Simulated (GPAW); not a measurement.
Pd:

```
Pd
1.0
     2.78367    0.00000    0.00000
    -1.39183    2.41072    0.00000
     0.00000    0.00000    4.62889
Pd
2
Direct
  0.33333 0.66667 0.25000
  0.66667 0.33333 0.75000
```

This isn't the form of Pd at room conditions, which is fcc.

| Item | Value |
| --- | --- |
| Program | GPAW 26.7.0 |
| Task | relaxation of cell and atoms |
| Functional | PBEsol |
| Dispersion | D3(BJ) |
| Potentials or basis | PAW data sets generated in the run's folder for this functional |
| Cutoff | 600 eV |
| Basis | pw |
| k mesh | 8 × 8 × 4 |
| Occupations | fermi-dirac, width 0.05 eV |
| Spin | no spin polarisation |

At the start: pressure -16.0 GPa; volume 15.53 Å³/atom.

Q: Where does the relaxation end?

A: Over 5 steps the energy falls by 76.1 meV/atom and the volume is 14.18 Å³/atom (-8.7 %); space group P6_3/mmc (No. 194, to 0.05 Å).

The path:
```csv
step,energy change (eV),largest force (eV/Å),pressure (GPa),volume (Å³)
1,0.0000,0.0000,-16.04,31.06
2,-0.0880,0.0000,-11.16,30.05
3,-0.1502,0.0000,2.51,28.05
4,-0.1522,0.0000,-0.25,28.39
5,-0.1522,0.0000,0.00,28.36
```

Final structure:
```
CELL_PARAMETERS angstrom
2.69925 0.00000 0.00000
-1.34962 2.33762 0.00000
0.00000 0.00000 4.49440
ATOMIC_POSITIONS crystal
Pd 0.33333 0.66667 0.25000
Pd 0.66667 0.33333 0.75000
```

Caveat: the real-space grid changes only in steps as the cell moves; pairwise dispersion overbinds metals, which lowers pressure and volume.

The PBEsol+D3(BJ) cell relaxation behind this (2 atoms in its input) took 79 s of wall time on one thread of Arm Neoverse V1. The host was shared, so the time is rough.
